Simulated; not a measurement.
# MnSe (F-43m): reference runs

Aim: a first look at MnSe with PBE, on the cell as given and on a disturbed one.

All numbers are computed with an electronic-structure code; they aren't measurements. Logs are shortened: lines on timing, memory, paths and dates and some standing lists are left out, and cuts for length are marked.

## (1) Starting point

The structure is cubic, space group F-43m (No. 216). Conventional cell: a = 5.820 Å, b = 5.820 Å, c = 5.820 Å, α = 90.00°, β = 90.00°, γ = 90.00°. Se (site symmetry -43m) is surrounded by 4 Mn at 2.52 Å. Mn (site symmetry -43m) is surrounded by 4 Se at 2.52 Å.

## (2) Single point, PBE, collinear spin, ferromagnetic start

File input.yaml:

```yaml
crystal:
  lattice:
    - [0.0, 2.91, 2.91]
    - [2.91, 0.0, 2.91]
    - [2.91, 2.91, 0.0]
  atoms:
    - { symbol: Se, position: [0.75, 0.75, 0.75] }
    - { symbol: Mn, position: [0.0, 0.0, 0.0], spin: 4.0 }
hamiltonian:
  xc: pbe
  pseudopotentials: { kind: paw }
magnetization:
  spin_polarized: true
kpoints:
  mp_grid: { grid: [8, 8, 8] }
scf:
  occupations: { method: fermi_dirac, width: 0.05 }
output:
  forces: true
  stress: true
  eigenvalues: true
  write_density: true
  write_potential: true
  elf: true
  volumetric_format: npy
```

Potentials or basis: built-in PAW.

Launch:

```bash
$ dft run input.yaml --threads 1 --pin off --max-ram 2560MiB --backend cpu --events-out ev --progress --plain --runs-dir out
```

The log of the run:

```text
Warning: RAYON_NUM_THREADS=1 ignored (pool sized by the plan → 1); use --threads N
Engine: dft, aarch64-unknown-linux-gnu
Pseudopotentials: kind: paw
Pseudopotential: Se, paw, valence charge 16, recommended cutoff 420 eV (normal), Se.paw
Pseudopotential: Mn, paw, valence charge 15, recommended cutoff 420 eV (normal), Mn.paw
Functional definition: PBE
  parameter kappa = 0.804
  parameter beta = 0.06672455060314922
  exchange = pbe_x(kappa = kappa, mu = beta*pi^2/3)
  correlation = pbe_c(beta = beta)
Crystal: 2 atoms, lattice volume = 49.284 Å³
Basis set: ecut = 420 eV, 941 PW (Γ), exchange–correlation on 60×60×60 points (8 copies of the dense FFT grid, shifted against one another)
Bands: 22, of which v1, the nominal top of the filled ones, is band 16 counted from 1 (15 counted from 0)
Symmetry: 24 space group operations
Space group: F-43m (ITA 216), of the structure as read, at distance tolerance 3.7e-5 Å
Magnetic group: BNS 216.74 (UNI 1576), of the structure as read, at distance tolerance 3.7e-5 Å
k-points: 29 of 512 (time reversal used)
Non-local potential: Se, projectors of the file, l = 0: 2, l = 1: 2, l = 2: 3, l = 3: 1
Non-local potential: Mn, projectors of the file, l = 0: 3, l = 1: 2, l = 2: 3, l = 3: 1
PAW form: soft (Blöchl's): semilocal exchange-correlation on the pseudo side does not see the compensation charge
PAW one-centre angular grid: Se, 590 points (default); XC on 64 Gauss nodes
PAW one-centre angular grid: Mn, 590 points (default); XC on 64 Gauss nodes
Initial density: superposition of atomic densities (chi_scale 0.1, normalization cell, long waves kept (reshape's long-wave potential 0.00 eV rms))
Starting moments: Σ|m| = 4 μB on 1 of 2 sites
Initial wavefunctions: pseudopotential atomic-orbital guess
Functional: x = pbe(κ = 0.804, μ = 0.2195149727645171), c = pbe(β = 0.06672455060314922)
SCF iter   1: F=—  HF=-9369.210151 eV  |F-HF|=—  |Δ(HF+E_count)|=         —  Δρ=8.66e-2 (↑8.66e-2 ↓4.64e-2)  dr2=9.12e0  dr2_m=2.47e-1  M=4.256 μB ∫|m|=4.258 μB  β_m=0.30  ethr=3.10e-3  ⟨swp⟩=5.4  Hψ=5268  notcnv=0
Mixer restart at iter 1: flushing history
preconditioner: auto → Kerker (q_TF=auto, 2.525 Å⁻¹)  [metal: Δε(μ)=0.008 eV  Ē_g=8.740 eV  σ=0.050 eV  W_gap=0.04  n_scr=14 (ndim 8)  ℏωp=19.1 eV  f_vac=0.034  D(μ)=2.95/eV (n_scr^D=26)]
spin=Collinear: Kerker preconditioning applied to the charge; magnetization (m = ρ↑ − ρ↓) channel mixes plain (no charge-response kernel on spin).
SCF iter   2: F=—  HF=-9368.837419 eV  |F-HF|=—  |Δ(HF+E_count)|=   3.73e-1  Δρ=4.50e-2 (↑4.50e-2 ↓1.72e-2)  dr2=1.87e0  dr2_m=2.15e-1  M=4.602 μB ∫|m|=4.605 μB  β_m=0.40  ethr=3.10e-3  ⟨swp⟩=3.0  Hψ=3178  notcnv=0  defer=31
SCF iter   3: F=—  HF=-9368.648072 eV  |F-HF|=—  |Δ(HF+E_count)|=   1.89e-1  Δρ=1.75e-2 (↑1.75e-2 ↓1.20e-2)  dr2=3.18e-1  dr2_m=5.21e-2  M=4.753 μB ∫|m|=4.756 μB  β_m=0.58  ethr=3.10e-3  ⟨swp⟩=2.3  Hψ=2034  notcnv=0  defer=37
SCF iter   4: F=—  HF=-9368.535646 eV  |F-HF|=—  |Δ(HF+E_count)|=   1.12e-1  Δρ=6.61e-3 (↑4.39e-3 ↓6.61e-3)  dr2=4.34e-2  dr2_m=2.07e-3  M=4.871 μB ∫|m|=4.874 μB  β_m=0.79  ethr=1.03e-3  ⟨swp⟩=2.5  Hψ=2114  notcnv=0  defer=42
SCF iter   5: F=—  HF=-9368.557276 eV  |F-HF|=—  |Δ(HF+E_count)|=   2.16e-2  Δρ=2.56e-3 (↑1.67e-3 ↓2.56e-3)  dr2=1.03e-2  dr2_m=1.51e-4  M=4.887 μB ∫|m|=4.889 μB  β_m=0.88  ethr=1.40e-4  ⟨swp⟩=2.0  Hψ=1991  notcnv=0  defer=43
SCF iter   6: F=—  HF=-9368.558678 eV  |F-HF|=—  |Δ(HF+E_count)|=   1.40e-3  Δρ=1.04e-3 (↑1.04e-3 ↓5.30e-4)  dr2=1.12e-3  dr2_m=1.29e-4  M=4.884 μB ∫|m|=4.887 μB  β_m=0.94  ethr=3.34e-5  ⟨swp⟩=2.0  Hψ=1944  notcnv=0  defer=43
SCF iter   7: F=—  HF=-9368.559671 eV  |F-HF|=—  |Δ(HF+E_count)|=   9.94e-4  Δρ=5.34e-4 (↑3.92e-4 ↓5.34e-4)  dr2=6.13e-5  dr2_m=8.71e-5  M=4.886 μB ∫|m|=4.888 μB  β_m=0.86  ethr=3.61e-6  ⟨swp⟩=2.3  Hψ=2192  notcnv=0  defer=43
SCF iter   8: F=—  HF=-9368.559725 eV  |F-HF|=—  |Δ(HF+E_count)|=   5.38e-5  Δρ=3.59e-4 (↑3.19e-4 ↓3.59e-4)  dr2=1.84e-5  dr2_m=4.90e-5  M=4.886 μB ∫|m|=4.888 μB  β_m=0.87  ethr=1.98e-7  ⟨swp⟩=2.0  Hψ=2039  notcnv=0  defer=43
SCF iter   9: F=—  HF=-9368.559738 eV  |F-HF|=—  |Δ(HF+E_count)|=   1.25e-5  Δρ=1.48e-4 (↑4.94e-5 ↓1.48e-4)  dr2=1.13e-5  dr2_m=3.57e-6  M=4.886 μB ∫|m|=4.888 μB  β_m=0.94  ethr=5.92e-8  ⟨swp⟩=2.0  Hψ=2033  notcnv=0  defer=43
SCF iter  10: F=—  HF=-9368.559743 eV  |F-HF|=—  |Δ(HF+E_count)|=   5.34e-6  Δρ=3.35e-5 (↑1.27e-5 ↓3.35e-5)  dr2=6.27e-7  dr2_m=1.90e-7  M=4.886 μB ∫|m|=4.888 μB  β_m=0.97  ethr=3.66e-8  ⟨swp⟩=2.2  Hψ=1728  notcnv=0  defer=43
SCF iter  11: F=—  HF=-9368.559743 eV  |F-HF|=—  |Δ(HF+E_count)|=   2.27e-7  Δρ=2.37e-6 (↑2.24e-6 ↓2.37e-6)  dr2=1.03e-8  dr2_m=3.13e-10  M=4.886 μB ∫|m|=4.888 μB  β_m=0.98  ethr=2.02e-9  ⟨swp⟩=2.1  Hψ=1644  notcnv=0  defer=43
SCF iter  12: F=-9368.559743 eV  HF=-9368.559743 eV  |F-HF|=3.35e-10  |Δ(HF+E_count)|=   2.80e-8  Δρ=1.98e-6 (↑1.98e-6 ↓1.78e-6)  dr2=7.77e-9  dr2_m=4.27e-11  M=4.886 μB ∫|m|=4.888 μB  ethr=3.32e-11  ⟨swp⟩=7.0  Hψ=6951  notcnv=0
SCF 1 converged in 12 iterations: F = -9368.559743 eV  dr2 = 7.77e-9
SCF converged after 12 iterations
Magnetization: 4.8859 μB (17.9429 up, 13.0571 down)
Absolute magnetization: 4.8860 μB (∫|ρ↑−ρ↓|, with the PAW one-centre terms)
Spin contamination: 0.0232 ħ² per cell (⟨S²⟩ above its minimum at these occupations)
Per-site moments (μB) at R_I (Å): [(0.08707023660702079, 1.0395552440677456), (4.197721544400199, 1.0395552440677456)]
Free energy (F): -9368.559743 eV
Harris-Foulkes:  -9368.559743 eV  (|F-HF|=3.35e-10)
Internal energy: -9368.552181 eV  (E = F + TS)
E sigma→0 (E₀):  -9368.555962 eV
Entropy (-TS):   -0.007563 eV (-3.781 meV/atom)
Fermi energy:    8.296287 eV
--- Per-component energies (eV) ---
  E_band       = -734.238076
  E_kinetic    = 417.904603
  E_local      = -5131.015208  (includes V_loc(G=0)·N_el)
  E_nonlocal   = -344.294102
  E_hartree    = 2325.782180
  E_xc         = -215.286764
  E_vxc        = -240.151161  (∫ρ·V_xc dr)
  E_paw        = -3217.290722  (= ΣΔE_a)
  E_vpaw       = -88.249277  (= ΣTr[D̂ρ^β])
  E_aug_tail   = -0.000639  (compensation charges beyond the density's cutoff)
  E_ewald      = -3204.351529
  E_smearing   = -0.007563  (= −TS)
  E_closure    = 0.000000  (closes the sum)
  Σ components = -9368.559743   (vs F -9368.559743, Δ=0.00e0)
--- Forces (eV/Å), atoms counted from 1 ---
  atom   1  Se     0.00000000    -0.00000000    -0.00000000
  atom   2  Mn    -0.00000000     0.00000000     0.00000000
  max |Σ_I F_I| component: 1.04e-16 eV/Å
--- Stress (GPa, compression-positive) ---
        2.587007       0.000000      -0.000000
        0.000000       2.587007       0.000000
        0.000000       0.000000       2.587007
  P = ⅓ Tr σ = 2.5870 GPa (25.870 kbar)
--- Band table (eV; the first three rows and the last of 58) ---
  k-point 0 ↑: bands = ["-73.7437", "-42.4959", "-42.4959", "-42.4959", "-39.4649", "-39.4649", "-39.4649", "-39.4612", "-39.4612", "-5.6809", "3.6326", "3.6326", "3.6326", "5.0265", "5.0265", "8.6129", "8.6129", "8.6129", "8.9496", "13.7282", "13.7282", "13.7282"]
  k-point 1 ↑: bands = ["-73.7437", "-42.4961", "-42.4959", "-42.4959", "-39.4651", "-39.4649", "-39.4649", "-39.4612", "-39.4612", "-5.6001", "3.4912", "3.6665", "3.6665", "5.0203", "5.0203", "7.5801", "8.4465", "8.4465", "9.8798", "13.6520", "13.9670", "13.9670"]
  k-point 2 ↑: bands = ["-73.7436", "-42.4964", "-42.4960", "-42.4960", "-39.4656", "-39.4650", "-39.4650", "-39.4612", "-39.4612", "-5.3942", "3.1681", "3.7420", "3.7420", "5.0268", "5.0268", "6.4477", "8.0725", "8.0725", "10.5849", "13.9830", "14.3031", "14.3031"]
  k-point 28 ↓: bands = ["-69.1013", "-39.4499", "-39.4498", "-39.4481", "-39.4432", "-39.4431", "-37.9416", "-37.9387", "-37.9384", "-4.6920", "4.0752", "4.2204", "5.0420", "8.3002", "8.8226", "9.3202", "9.5395", "10.0379", "14.0946", "15.2914", "15.4477", "15.9578"]
```

Wall time 16 s (1 thread of Arm Neoverse N1, shared host); peak memory 0.36 GiB.

Results:

```yaml
Free_energy: -9368.5597 eV
Pressure: 2.6 GPa
Band_gap_on_the_k_mesh: none (metal or under the smearing width)
Net_moment: 4.89 μB per cell
Absolute_moment: 4.89 μB per cell
Site_moments: Se +0.09; Mn +4.20 μB
```

Levels at points of the mesh, in eV from the Fermi level:
Spin up:
| k point | band 16 | band 17 | band 18 | band 19 | band 20 | band 21 |
| --- | --- | --- | --- | --- | --- | --- |
| (0.00, 0.00, 0.00) | 0.32 | 0.32 | 0.32 | 0.65 | 5.43 | 5.43 |
| (0.00, 0.00, -0.50) | -2.99 | -0.74 | -0.74 | 2.50 | 5.91 | 5.91 |
| (0.00, -0.50, -0.50) | -2.84 | -2.18 | -2.18 | 2.43 | 3.87 | 9.28 |
Spin down:
```csv
k point,band 11,band 12,band 13,band 14,band 15,band 16
"(0.00, 0.00, 0.00)",-3.00,-3.00,-3.00,0.75,0.75,1.64
"(0.00, 0.00, -0.50)",-4.99,-2.95,-2.95,0.76,0.85,0.85
"(0.00, -0.50, -0.50)",-4.90,-3.11,-3.11,-0.01,0.74,1.09
```

Caveat: a cell with one magnetic atom can't hold antiferromagnetic order, which such compounds often take; semilocal functionals often make such compounds metallic where correlation or magnetic order opens a gap, which also shifts bond lengths. With open d or f shells a metallic result of PBE can be an artefact of self-interaction; +U or a hybrid may open a gap.

## (3) Single point, PBE, collinear spin, ferromagnetic start (atoms moved at random, drawn with an rms of 0.05 Å)

Edit input.yaml of step 2 so:

```diff
@@ -6,4 +6,4 @@
   atoms:
-    - { symbol: Se, position: [0.75, 0.75, 0.75] }
-    - { symbol: Mn, position: [0.0, 0.0, 0.0], spin: 4.0 }
+    - { symbol: Se, position: [0.740457, 0.764111, 0.753285] }
+    - { symbol: Mn, position: [-0.017228, 0.002221, 0.016375], spin: 4.0 }
 hamiltonian:
```

Potentials or basis: built-in PAW.

Launch:

```bash
$ dft run input.yaml --threads 1 --pin off --max-ram 2560MiB --backend cpu --events-out ev --progress --plain --runs-dir out
```

The log of the run:

```text
Warning: RAYON_NUM_THREADS=1 ignored (pool sized by the plan → 1); use --threads N
[... 9 set-up lines as earlier in the session ...]
Crystal: 2 atoms, lattice volume = 49.284 Å³
Basis set: ecut = 420 eV, 941 PW (Γ), exchange–correlation on 60×60×60 points (8 copies of the dense FFT grid, shifted against one another)
Bands: 22, of which v1, the nominal top of the filled ones, is band 16 counted from 1 (15 counted from 0)
Symmetry: 1 space group operations
Space group: P1 (ITA 1), of the structure as read, at distance tolerance 3.7e-5 Å
Magnetic group: BNS 1.1 (UNI 1), of the structure as read, at distance tolerance 3.7e-5 Å
k-points: 260 of 512 (time reversal used)
[... 3 set-up lines as earlier in the session ...]
[... 25 lines left out ...]
Absolute magnetization: 4.8859 μB (∫|ρ↑−ρ↓|, with the PAW one-centre terms)
Spin contamination: 0.0232 ħ² per cell (⟨S²⟩ above its minimum at these occupations)
Per-site moments (μB) at R_I (Å): [(0.08378041936509596, 1.0215422821364606), (4.167676962055934, 1.0215422821364606)]
Free energy (F): -9368.550096 eV
Harris-Foulkes:  -9368.550096 eV  (|F-HF|=2.42e-10)
Internal energy: -9368.542484 eV  (E = F + TS)
E sigma→0 (E₀):  -9368.546290 eV
Entropy (-TS):   -0.007612 eV (-3.806 meV/atom)
Fermi energy:    8.293719 eV
--- Per-component energies (eV) ---
  E_band       = -734.270182
  E_kinetic    = 417.936377
  E_local      = -5132.018076  (includes V_loc(G=0)·N_el)
  E_nonlocal   = -344.300409
  E_hartree    = 2326.254281
  E_xc         = -215.297466
  E_vxc        = -240.165129  (∫ρ·V_xc dr)
  E_paw        = -3217.282177  (= ΣΔE_a)
  E_vpaw       = -88.234683  (= ΣTr[D̂ρ^β])
  E_aug_tail   = -0.000632  (compensation charges beyond the density's cutoff)
  E_ewald      = -3203.834382
  E_smearing   = -0.007612  (= −TS)
  E_closure    = 0.000000  (closes the sum)
  Σ components = -9368.550096   (vs F -9368.550096, Δ=0.00e0)
--- Forces (eV/Å), atoms counted from 1 ---
  atom   1  Se     0.03685685     0.09075364    -0.31234563
  atom   2  Mn    -0.03685674    -0.09075342     0.31234480
  max |Σ_I F_I| component: 8.36e-7 eV/Å
--- Stress (GPa, compression-positive) ---
        2.712215       1.357186      -0.386471
        1.357186       2.703936      -0.133964
       -0.386471      -0.133964       2.599804
  P = ⅓ Tr σ = 2.6720 GPa (26.720 kbar)
--- Band table (eV; the first three rows and the last of 520) ---
  k-point 0 ↑: bands = ["-73.7446", "-42.5053", "-42.4976", "-42.4882", "-39.4660", "-39.4654", "-39.4643", "-39.4615", "-39.4613", "-5.6833", "3.5625", "3.6314", "3.6987", "5.0244", "5.0257", "8.5693", "8.6023", "8.6395", "8.9708", "13.7076", "13.7280", "13.7685"]
  k-point 1 ↑: bands = ["-73.7446", "-42.5053", "-42.4976", "-42.4883", "-39.4662", "-39.4654", "-39.4644", "-39.4614", "-39.4613", "-5.6015", "3.4296", "3.6666", "3.7335", "5.0169", "5.0170", "7.5886", "8.4079", "8.4316", "9.8895", "13.6942", "13.9403", "14.0056"]
  k-point 2 ↑: bands = ["-73.7445", "-42.5053", "-42.4976", "-42.4885", "-39.4668", "-39.4656", "-39.4645", "-39.4614", "-39.4612", "-5.3927", "3.1111", "3.7630", "3.8104", "5.0171", "5.0229", "6.4388", "8.0148", "8.0386", "10.6000", "14.0350", "14.2573", "14.4010"]
  k-point 259 ↓: bands = ["-69.1036", "-39.4525", "-39.4496", "-39.4483", "-39.4432", "-39.4429", "-37.9448", "-37.9398", "-37.9388", "-4.8776", "3.2807", "5.3499", "5.4081", "9.0037", "9.1177", "9.1615", "10.1457", "10.2351", "11.9609", "15.2951", "15.5301", "16.0647"]
```

Wall time 2.4 min (1 thread of Arm Neoverse N1, shared host); peak memory 0.74 GiB.

What came out:

| Quantity | Value |
| --- | --- |
| Free energy | -9368.5501 eV |
| Pressure | 2.7 GPa |
| Largest force | 0.327 eV/Å |
| Band gap on the k mesh | none (metal or under the smearing width) |
| Net moment | 4.89 μB per cell |
| Absolute moment | 4.89 μB per cell |
| Site moments | Se +0.08; Mn +4.17 μB |

Forces in eV/Å, atoms in the order of the input:
```
Se   0.037  0.091 -0.312
Mn  -0.037 -0.091  0.312
```

Stress tensor (GPa, compression positive):
```
 2.71  1.36 -0.39
 1.36  2.70 -0.13
-0.39 -0.13  2.60
```

Caveat: a cell with one magnetic atom can't hold antiferromagnetic order, which such compounds often take; semilocal functionals often make such compounds metallic where correlation or magnetic order opens a gap, which also shifts bond lengths.
